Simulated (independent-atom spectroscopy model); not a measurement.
Nb₄N₃: photoelectron survey

Material: Nb₄N₃, density 8.038 g/cm³ (from a DFT-relaxed cell). Simulated without chemical shifts from Dirac-Slater cross sections, dipole angular factors and TPP-2M paths; analyser transmission is flat. The TPP-2M gap parameter is set to 0, which shortens the paths if the solid is an insulator. Listed are full shells bound by more than 14 eV, with kinetic energy above 150 eV and area above 1 % of the strongest (a doublet is listed only if both partners pass the cuts on binding and kinetic energy, and then whole if its stronger partner passes 1 %); Auger lines and the 2s levels of N, O and F are left out, and shallow levels are bands in real solids.

Conditions: photon energy 1486.7 eV, 60° between source and analyser.

```
binding energy (eV)  assignment  relative intensity
               30.8    Nb 4p3/2                16.7
               32.6    Nb 4p1/2                 8.7
               56.4       Nb 4s                 8.8
              202.3    Nb 3d5/2                92.6
              205.0    Nb 3d3/2                63.8
              360.6    Nb 3p3/2               100.0
              376.1    Nb 3p1/2                50.6
              401.6        N 1s                24.0
              466.6       Nb 3s                38.5
```
